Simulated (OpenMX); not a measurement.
CdO (Monteponite) in OpenMX: convergence with criterion

Input of the first run (criterion 1.0e-3); the others differ in this setting and in those tied to it:

Contents of CdO.dat:

```
System.CurrrentDirectory             ./
System.Name                          CdO
DATA.PATH                            ./DFT_DATA13
level.of.stdout                      1
level.of.fileout                     0
Species.Number                       2
<Definition.of.Atomic.Species
  Cd  Cd7.0-s3p2d1           Cd_PBE13
  O   O6.0-s2p2              O_PBE13
Definition.of.Atomic.Species>

Atoms.Number                         2
Atoms.SpeciesAndCoordinates.Unit     Ang
<Atoms.SpeciesAndCoordinates
    1  Cd   -0.0041915080    0.0379655705   -0.0186855735   6.000  6.000
    2  O     2.4176284515    2.4661315295    2.4345894920   3.000  3.000
Atoms.SpeciesAndCoordinates>

Atoms.UnitVectors.Unit               Ang
<Atoms.UnitVectors
     0.0000000000    2.3495000000    2.3495000000
     2.3495000000    0.0000000000    2.3495000000
     2.3495000000    2.3495000000    0.0000000000
Atoms.UnitVectors>

scf.XcType                           GGA-PBE
scf.SpinPolarization                 off
scf.ElectronicTemperature            580.226
scf.energycutoff                     500.0
scf.maxIter                          100
scf.EigenvalueSolver                 band
scf.Kgrid                            7 7 7
scf.Mixing.Type                      rmm-diisk
scf.Init.Mixing.Weight               0.05
scf.Min.Mixing.Weight                0.001
scf.Max.Mixing.Weight                0.3
scf.Mixing.History                   25
scf.Mixing.StartPulay                8
scf.criterion                        1.0e-3
scf.stress.tensor                    on
MD.Type                              nomd
```

Potentials or basis: OpenMX 2013 PBE set, Cd7.0-s3p2d1, O6.0-s2p2, grid cutoff 500 Ry.

Launch:

```console
$ openmx CdO.dat -nt 1 > CdO.std
```

The cell isn't the ideal one: atoms moved at random, drawn with an rms of 0.15 Å.

Hardware: 1 thread of Arm Neoverse V2, with other jobs on the host.

```
criterion  energy less the tightest run, at zero smearing (meV/atom)  SCF cycles  CPU time (s)  peak memory (GiB)
   1.0e-3                                                      -0.03          11            30               0.55
   1.0e-4                                                      -0.03          11            30               0.55
   1.0e-5                                                       0.00          13            32               0.55
   1.0e-6                                                       0.00          14            33               0.55
   1.0e-7                                                       0.00          14            33               0.55
   1.0e-8                                                       0.00          16            36               0.55
   1.0e-9                                                       0.00          17            37               0.55
  1.0e-10                                                       0.00          17            37               0.55
```

Against the tightest run, the energy stays within 1 meV/atom from 1.0e-3 on. The tightest run that finished is the yardstick and may itself not be fully converged.

Caveat, for the tightest run too: the basis of atomic orbitals isn't converged, which shifts pressures, moduli and gaps.
